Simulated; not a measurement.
A run of the program is set up as follows.

input.yaml

```yaml
crystal:
  lattice:
    - [-1.7780461642, 2.3367538595, 2.431506]
    - [1.7780461642, -2.3367538595, 2.431506]
    - [1.7780461642, 2.3367538595, -2.431506]
  atoms:
    - { symbol: Lu, position: [0.0, 0.0, 0.0] }
    - { symbol: C, position: [0.359785, 0.5, 0.859785] }
    - { symbol: C, position: [0.640215, 0.5, 0.140215] }
hamiltonian:
  xc: r2scan
  pseudopotentials: { kind: paw }
kpoints:
  mp_grid: { grid: [9, 9, 9] }
scf:
  occupations: { method: fermi_dirac, width: 0.05 }
output:
  forces: true
  stress: true
  eigenvalues: true
relax:
  f_tol: 0.01
  max_steps: 40
  cell: { stress_tol: 0.05 }
```

Potentials or basis: built-in PAW.

Command:

```sh
$ dft run input.yaml --threads 2 --pin off --max-ram 5632MiB --backend cpu --events-out ev --progress --plain --runs-dir out
```

Predict the band gap on the k mesh.

none (metal or under the smearing width).

Estimate the space group after relaxing (to 0.05 Å).

Immm (No. 71).

Estimate the relaxed volume.

13.32 Å³/atom.

What does it give for the relaxed cell?

a = 3.796 Å, b = 3.796 Å, c = 3.796 Å, α = 124.07°, β = 104.92°, γ = 100.50°.

Step by step:
```tsv
step	energy change (eV)	largest force (eV/Å)	volume (Å³)
1	0.0000	0.6364	40.41
2	-0.0055	0.2354	39.76
3	-0.0073	0.0555	39.93
4	-0.0073	0.0019	39.97
5	-0.0072	0.0019	39.97
```

Caveat: the plane-wave basis is chosen anew once the cell has moved, so the energies of steps on either side of that aren't comparable; the PAW data sets come from PBE, with cores solved anew for the run's functional, which leaves a small shift of forces and pressure. The run has no spin-orbit coupling, so splittings on Lu are missing.

Run time: the r2SCAN cell relaxation behind this (3 atoms in its input) took 33 s of wall time on 2 threads of Arm Neoverse V2, with a peak memory of 0.54 GiB. The host was shared with other jobs. The program was a development build.
